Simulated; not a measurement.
Crystal: MnAu.

```
Au Mn
1.0
     3.18872    0.00000    0.00000
     0.00000    3.18872    0.00000
     0.00000    0.00000    3.30986
Au Mn
1 1
Direct
  0.00000 0.00000 0.00000
  0.50000 0.50000 0.50000
```

The cell comes from a database or a generator and needn't be the stable form of this composition.

Base run:

| Item | Value |
| --- | --- |
| Program | unnamed code |
| Functional | r2SCAN |
| Potentials or basis | all-electron LAPW, scalar-relativistic |
| Cutoff | 248 eV (chosen from the basis error) |
| Basis error allowed | 0.001 eV/atom |
| k mesh | 6 × 6 × 6 |
| Occupations | fermi-dirac, width 0.05 eV |
| Spin | collinear spin, ferromagnetic start |
| Starting moments | [0.0, 4.0] μB |
| Hubbard terms | Au d U = 3 eV, Mn d U = 3 eV |

Its results: band gap on the k mesh none (metal or under the smearing width); pressure 5.7 GPa; net moment 4.64 μB per cell; site moments Au +0.01; Mn +4.57 μB.

Question: The run is repeated on the same cell with these changes: hubbard terms from Au d U = 3 eV, Mn d U = 3 eV to Au d U = 6 eV, Mn d U = 6 eV. What comes out?

Answer: Band gap on the k mesh none (metal or under the smearing width); pressure 12.0 GPa; net moment 4.81 μB per cell; site moments Au +0.00; Mn +4.72 μB.

Caveats: the k mesh is thin for a metal, which can move the energy by tens of meV per atom; the magnetic state may not be the lowest; U is the effective U less J, on atomic orbitals that reach past the spheres; the U is typed as a test and isn't derived for this compound.

Of two timed runs behind this (r2SCAN+U single point; inputs of 2 atoms), the shorter took 30 s of wall time and the longer 31 s, on 2 threads of Arm Neoverse V2. Launch command: `dft run input.yaml --threads 2 --pin off --max-ram 6144MiB --backend cpu --events-out ev --progress --plain --runs-dir out`. The hosts were shared with other jobs. The program was a development build.
